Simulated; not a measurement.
## Li2O under changes of volume

One of the cells (8.399 Å³/atom); the others are scaled copies at fixed shape and fractional positions:

```
O Li
1.0
     0.00000    2.32685    2.32685
     2.32685    0.00000    2.32685
     2.32685    2.32685    0.00000
O Li
1 2
Direct
  0.00000 0.00000 0.00000
  0.25000 0.25000 0.25000
  0.75000 0.75000 0.75000
```

The cell comes from a database or a generator and needn't be the stable form of this composition.

```yaml
Program: an electronic-structure code
Functional: PBEsol
Potentials_or_basis: all-electron LAPW, scalar-relativistic
Cutoff: 253 eV (chosen from the basis error)
Basis_error_allowed: 0.002 eV/atom
k_mesh: 10 × 10 × 10
Occupations: fermi-dirac, width 0.05 eV
Spin: no spin polarisation
```

```csv
volume (Å³/atom),energy over the lowest point (meV/atom),pressure (GPa),gap on the mesh (eV)
7.895,0.17,1.1,4.90
8.063,0.00,-0.7,4.87
8.231,1.58,-2.3,4.83
8.399,4.76,-3.7,4.79
8.567,?,?,?
8.735,15.26,-6.2,4.72
8.903,22.32,-7.3,4.59
```

Problem. What does the run at 8.567 Å³/atom give?

Solution. Energy over the lowest point 9.36 meV/atom; pressure -5.0 GPa; gap on the mesh 4.75 eV.

Worked out: A Birch-Murnaghan fit of order 3 (a polynomial in V^(-2/3)) to the other rows has its minimum at 7.99 Å³/atom with B0 = V·E''(V) = 83 GPa and B' = 4.0. It gives 9.36 meV/atom at 8.567 Å³/atom, against the run's 9.36, and -dE/dV = -5.0 GPa, against -5.0. A parabola through the other rows of the gap, of slope -2.93 eV per unit of ln V there, gives 4.75 eV, against the run's 4.75.

Energies are extrapolated to zero smearing.

A mesh can miss the band edges.

Timing: 7 timed runs behind this (PBEsol single point; inputs of 3 atoms) took 2.3 s of wall time each, on 2 threads of Arm Neoverse V1. Launch command: `dft run input.yaml --threads 2 --pin off --max-ram 6144MiB --backend cpu --events-out ev --progress --plain --runs-dir out`. The hosts were shared with other jobs. The program was a development build.
